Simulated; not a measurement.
The system is ZrCl.

```
CELL_PARAMETERS angstrom
1.70500 0.98438 8.88667
-1.70500 0.98438 8.88667
0.00000 -1.96876 8.88667
ATOMIC_POSITIONS crystal
Zr 0.87240 0.87240 0.87240
Zr 0.12760 0.12760 0.12760
Cl 0.62920 0.62920 0.62920
Cl 0.37080 0.37080 0.37080
```

| Quantity | Value |
| --- | --- |
| Program | unnamed code |
| Task | single point |
| Functional | PBE |
| Potentials or basis | built-in PAW |
| Cutoff | 420 eV (not typed: the program's choice for these potentials) |
| k mesh | 9 × 9 × 9 |
| Occupations | fermi-dirac, width 0.05 eV |
| Spin | no spin polarisation |

On this cell: pressure 0.2 GPa; largest force 5.470 eV/Å; band gap on the k mesh none (metal or under the smearing width).

The same run follows on a disturbed copy (atoms moved at random, drawn with an rms of 0.05 Å):

```xyz
4
Lattice="1.7050 0.9844 8.8867 -1.7050 0.9844 8.8867 0.0000 -1.9688 8.8867" Properties=species:S:1:pos:R:3 pbc="T T T"
Zr    0.0122    0.0373   23.2446
Zr    0.0095   -0.0244    3.3923
Cl   -0.0523   -0.0009   16.7713
Cl   -0.0063    0.0045    9.9354
```

**Question.** What does the disturbed cell give?

**Answer.** The energy (extrapolated to zero smearing) moves by -46.0 meV/atom; pressure 0.1 GPa; largest force 5.568 eV/Å; band gap on the k mesh none (metal or under the smearing width).

Forces in eV/Å, atoms in the order of the input:
```
Zr  -0.036 -0.220  5.564
Zr   0.003  0.220 -5.536
Cl   0.068  0.021 -3.981
Cl  -0.035 -0.022  3.954
```

Stress tensor (GPa, compression positive):
```
 1.76 -0.20 -0.13
-0.20  2.84 -0.45
-0.13 -0.45 -4.23
```

Caveats: forces of over 1 eV/Å show positions far from the minimum, so gaps and moduli don't describe the material at rest (some runs).

Of two timed runs behind this (PBE single point; inputs of 4 atoms), the shorter took 5.8 s of wall time and the longer 21 s, on 2 threads of Arm Neoverse V2. Launch command: `dft run input.yaml --threads 2 --pin off --max-ram 5120MiB --backend cpu --events-out ev --progress --plain --runs-dir out`. The hosts were shared, so the times are rough. The program was a development build.
